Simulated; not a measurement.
Crystal: CuO.

```
Cu O
1.0
     0.00000    2.11656    2.11656
     2.11656    0.00000    2.11656
     2.11656    2.11656    0.00000
Cu O
1 1
Cartesian
  1.9814 1.9843 0.1219
  2.2518 2.2488 1.9946
```

The cell comes from a database or a generator and needn't be the stable form of this composition.

```yaml
Program: an electronic-structure code
Task: relaxation of cell and atoms
Functional: r2SCAN
Potentials_or_basis: built-in PAW
Cutoff: "500 eV (not typed: the program's choice for these potentials)"
k_mesh: 11 × 11 × 11
Occupations: fermi-dirac, width 0.05 eV
Spin: no spin polarisation
```

At the start: volume 9.48 Å³/atom.

Problem. How do energy, volume and symmetry change on relaxing?

Solution. It ends after 9 steps and the volume is 9.18 Å³/atom (-3.2 %); space group Fm-3m (No. 225, to 0.05 Å).

The path:
| step | energy change (eV) | largest force (eV/Å) | volume (Å³) |
| --- | --- | --- | --- |
| 1 | 0.0000 | 0.8844 | 18.96 |
| 2 | -0.0394 | 0.8090 | 19.27 |
| 3 | -0.1368 | 0.9632 | 19.48 |
| 4 | -0.3090 | 0.4091 | 18.77 |
| 5 | -0.3959 | 0.1532 | 18.65 |
| 6 | -0.4144 | 0.0156 | 18.31 |
| 7 | -0.4152 | 0.0010 | 18.35 |
| 8 | -0.4152 | 0.0001 | 18.36 |
| 9 | -0.4145 | 0.0001 | 18.36 |

Final structure:
```cif
data_structure
_symmetry_space_group_name_H-M 'P 1'
_symmetry_Int_Tables_number 1
_cell_length_a 2.9610
_cell_length_b 2.9610
_cell_length_c 2.9607
_cell_angle_alpha 60.002
_cell_angle_beta 60.001
_cell_angle_gamma 59.995
_cell_volume 18.36
loop_
_atom_site_label
_atom_site_type_symbol
_atom_site_fract_x
_atom_site_fract_y
_atom_site_fract_z
_atom_site_occupancy
Cu1 Cu 0.00000 0.00000 0.00000 1
O1 O 0.50000 0.50000 0.50000 1
```

Caveat: the plane-wave basis is chosen anew once the cell has moved, so the energies of steps on either side of that aren't comparable; an odd number of electrons without spin polarisation forces a metal; a magnetic or distorted state may lie lower; the run has no spin polarisation; the PAW data sets come from PBE, with cores solved anew for the run's functional, which leaves a small shift of forces and pressure.

Run time: the r2SCAN cell relaxation behind this (2 atoms in its input) needed 4.3 min of wall time on 2 threads of Arm Neoverse V1, with a peak memory of 0.67 GiB. The command was `dft run input.yaml --threads 2 --pin off --max-ram 5632MiB --backend cpu --events-out ev --progress --plain --runs-dir out`. The host was shared with other jobs. The program was a development build.
